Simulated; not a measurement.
**MnPt**

Level of theory: DFT, PBE with spin–orbit coupling, two-component spinors; plane waves to 420 eV with PAW datasets, 12×12×10 k-mesh, Gaussian smearing of 0.05 eV; PAW files: the program's generated set soft_2.

```xyz
2
Lattice="2.9121 0.0000 0.0000 0.0000 2.9121 0.0000 0.0000 0.0000 3.5423" Properties=species:S:1:pos:R:3 pbc="T T T"
Mn    0.0000    0.0000    0.0000
Pt    1.4560    1.4560    1.7711
```

The chain of runs began from a cell as deposited in COD, expanded in volume. The relaxation kept the space group but changed the cell's proportions, one axis by 4 % at equal volume, so the results may not describe the measured structure. The database's entry of this formula in the relaxed cell's space group, P4/mmm, has axes of 2.830 × 2.830 × 3.660 Å and 14.66 Å³/atom (1964), the relaxed one 2.912 × 2.912 × 3.542 Å and 15.02.

Magnetic state: ferromagnetic, site spin moments Mn 3.57; Pt 0.40 μB, along [001] (Cartesian), which lowers the symmetry.

Cell and atoms are those of this level's equilibrium.

The cell has space group P4/mmm (read at 0.01 Å). In it the stress is 0.15, 0.15, 0.03, 0.00, 0.00, 0.00 GPa, so the shape isn't fully relaxed, and the largest force component 0.000 eV/Å. Each change below starts from this cell, without further relaxation. Stress is in GPa, positive in compression, in the order xx, yy, zz, yz, xz, xy; energies are counted from the cell above and are free energies with the smearing's entropy, which match forces and stress in a metal.

**Question.** One atom was moved along a Cartesian axis, and these forces appeared. Which atom, and about how far?
| atom | Fx (eV/Å) | Fy | Fz |
| --- | --- | --- | --- |
| Mn1 | -0.370 | 0.000 | 0.000 |
| Pt2 | 0.370 | 0.000 | 0.000 |

**Answer.** Atom 1 (Mn) is moved by 0.08 Å along x; the energy changes by 14.8 meV per cell. Moving the other atom the opposite way is the same thing.

**Question.** What stress follows from an engineering strain of 3 % in xx, atoms carried along?

**Answer.** -6.57, -2.00, -4.53, 0.00, 0.00, 0.00 GPa; the energy changes by 18.8 meV per cell. Spin moments: Mn 3.62; Pt 0.38 μB.
The change of the stress over the strain gives a clamped-atom stiffness of about 224 GPa for this component, a secant value that lies under the elastic constant in tension and over it in compression, by several per cent for each per cent of strain.
In a harmonic crystal the energy would rise by V(½Cε² − σ₀ε), with σ₀ the stress of the unstrained cell, = 18.0 meV, close to the run's value; the rest has the sign of the anharmonic part, which a secant stiffness overstates.

Site moments are of spin, integrated over Gaussian weights of 0.5 Å, which gives about a tenth less on f atoms than spheres do. No antiparallel order was tried.

The Mn moment is large and local, as expected from strong exchange splitting of a nearly half-filled 3d shell, while the smaller Pt moment is induced through 3d–5d hybridization. Under tension the Mn moment grows and that on Pt shrinks slightly, which suggests weaker Mn–Pt mixing and narrower Mn bands.

Ordered MnPt is well known as an antiferromagnet with antiparallel Mn neighbours in the basal plane, an arrangement in which the induced Pt moments cancel by symmetry. The parallel order used here is therefore a likely cause of the longer in-plane axis and shorter c axis, since magnetic exchange in this compound is coupled to the Mn–Mn distance. The Pt moment and the elastic response accordingly belong to the ferromagnetic state.

Stretching along x produces more than twice as much tension along z as along y. The inclined Mn–Pt bonds favour this, as they have a larger component along z than along y. With a single moment direction computed, the magnetic easy axis remains undetermined.

Timing: 3 timed runs behind this (inputs of 2 atoms) took 59 to 82 s of wall time each, on 4 threads of Arm Neoverse V1. Launch command: `dft run input.yaml --threads 4 --pin off --max-ram 7168MiB --backend cpu --events-out ev --progress --plain --runs-dir out`. The hosts were shared with other jobs. The program was a development build.
